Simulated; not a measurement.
H13S2N3O8: field gradients at two levels of theory

Cell: a measured structure from the Crystallography Open Database (COD), its atoms then relaxed with PBE in this cell.

Space group C2/c (No. 15); a = 15.4290, b = 5.8610, c = 10.1670 Å, β = 101.83°.

| site | Wyckoff | site symmetry | x | y | z |
| --- | --- | --- | --- | --- | --- |
| H1 | 4a | -1 | 0.0000 | 0.0000 | 0.5000 |
| H3 | 8f | 1 | 0.4596 | 0.1023 | 0.6792 |
| H7 | 8f | 1 | 0.4591 | 0.3062 | 0.7935 |
| H11 | 8f | 1 | 0.7569 | 0.8567 | 0.6511 |
| H15 | 8f | 1 | 0.6545 | 0.8857 | 0.5637 |
| H19 | 8f | 1 | 0.1847 | 0.1284 | 0.6349 |
| H23 | 8f | 1 | 0.6718 | 0.8524 | 0.7335 |
| S | 8f | 1 | 0.6147 | 0.6938 | 0.9551 |
| N31 | 4e | 2 | 0.5000 | 0.2050 | 0.7500 |
| N33 | 8f | 1 | 0.6920 | 0.8044 | 0.6466 |
| O37 | 8f | 1 | 0.5135 | 0.6710 | 0.9400 |
| O41 | 8f | 1 | 0.6549 | 0.6770 | 0.1004 |
| O45 | 8f | 1 | 0.6301 | 0.9245 | 0.9009 |
| O49 | 8f | 1 | 0.1455 | 0.0103 | 0.8765 |

One atom of each set is listed; the run and its k-mesh use a cell of 52 atoms with edges of 8.25, 8.25, 10.17 Å.

First run. Level of theory: DFT, PBE, plane waves and PAW, scalar-relativistic, 420 eV cutoff, Γ-centred 4×4×2 k-points, Fermi–Dirac smearing 0.02 eV.

| site | V_zz (10²¹ V/m²) | η |
| --- | --- | --- |
| H1 | 0.43 | 0.89 |
| H3 | 2.59 | 0.01 |
| H7 | 3.10 | 0.01 |
| H11 | 2.73 | 0.03 |
| H15 | 2.87 | 0.02 |
| H19 | 2.60 | 0.02 |
| H23 | 2.83 | 0.01 |
| S | 2.20 | 0.40 |
| N31 | -0.72 | 0.94 |
| N33 | 0.34 | 0.60 |
| O37 | 13.58 | 0.57 |
| O41 | 13.05 | 0.08 |
| O45 | 13.24 | 0.07 |
| O49 | 13.39 | 0.04 |

Second run. The same atoms and settings, except that the functional is r2SCAN and the cutoff is 500 eV.

**Question.** Given the first result, estimate the second.

**Answer.** 

```
site   V_zz     η  change of V_zz
  H1  -0.34  0.76               –
  H3   2.51  0.01           -0.08
  H7   3.03  0.01           -0.07
 H11   2.65  0.03           -0.08
 H15   2.80  0.02           -0.07
 H19   2.53  0.02           -0.07
 H23   2.77  0.01           -0.06
   S   2.42  0.38           +0.22
 N31  -0.74  0.92           -0.02
 N33   0.34  0.72            0.00
 O37  14.03  0.57           +0.45
 O41  13.54  0.07           +0.49
 O45  13.78  0.06           +0.54
 O49  13.80  0.05           +0.41
```

The largest change of V_zz along a kept axis is on O45, from 13.24 to 13.78. In per cent, |V_zz| changes by -3 to -2 on H, +10 on S, +3 on N, +3 to +4 on O (all sites that start above 0.5). On H1 the largest principal value lies along another axis in the second run, so the two V_zz can't be compared directly.

The lattice is static: at room temperature ammonium may turn and average the couplings of its hydrogen. The database positions were far from equilibrium, so the relaxed structure may not be the compound's real one.
For the second run: The largest force is 0.8 eV/Å, so the atoms aren't at the calculated equilibrium and relaxing them would move these values.

Cost: of two timed runs behind this (inputs of 52 atoms), the shorter took 3.7 min of wall time and the longer 8.4 min, on one thread of Arm Neoverse V1. Launch command: `dft run input.yaml --threads 1 --pin off --max-ram 3072MiB --backend cpu --events-out ev --progress --plain --runs-dir out`. The hosts were shared with other jobs. The program was a development build.
